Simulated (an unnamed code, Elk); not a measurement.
# Core levels of LaGa₂

```
CELL_PARAMETERS angstrom
4.30920 0.00000 0.00000
-2.15460 3.73188 0.00000
0.00000 0.00000 4.42510
ATOMIC_POSITIONS crystal
La 0.00000 0.00000 0.00000
Ga 0.66667 0.33333 0.50000
Ga 0.33333 0.66667 0.50000
```

Atom numbers follow the list: La1, Ga2, Ga3.

Structure: COD 8101139, as refined from experiment and not relaxed.

Method: Elk 11.2.3 with local patches, DFT, PBE, all-electron APW+lo, Dirac cores, scalar-relativistic bands.

The runs use a Γ-centred 8×8×7 k mesh, Fermi–Dirac smearing of 0.0544 eV, R·Kmax = 8 on the mean sphere radius, lmax = 10, no spin polarisation; local orbitals for empty d or f shells were added to the species files; the unnamed code's LAPW agrees with Elk's plain run of this crystal in finding no gap (where the two part, Elk's levels and gaps are left out).

Levels are Kohn–Sham eigenvalues in eV below the Fermi level. Cores are solved by the Dirac equation on point nuclei, without Breit or QED terms; the bands are scalar-relativistic. These are initial-state values: measured binding energies are usually larger (except deep s levels of the heaviest atoms), while splittings and shifts carry over better.

Ga2 (sphere radius 2.16 bohr, 29.22 e inside): 1s 10222.1, 2s 1256.93, 2p1/2 1112.07, 2p3/2 1084.42, 3s 143.16, 3p1/2 96.35, 3p3/2 92.72

(1) List the core levels of La1.

(2) What are the spin–orbit splittings of the core shells of La1?

Results:

(1) 1s 38713.3, 2s 6154.6, 2p1/2 5803.8, 2p3/2 5390.6, 3s 1311.04, 3p1/2 1163.20, 3p3/2 1082.67, 3d3/2 823.86, 3d5/2 806.64, 4s 259.36, 4p1/2 204.97, 4p3/2 187.85, 4d3/2 98.74, 4d5/2 95.77.

(2) 2p 413.2 eV, 3p 80.5 eV, 3d 17.2 eV, 4p 17.1 eV, 4d 3.0 eV.

Wall times with 3 atoms in the input: unnamed code, 96 s on one thread (processor not recorded). Some hosts were shared with other jobs. The unnamed code was a development build.
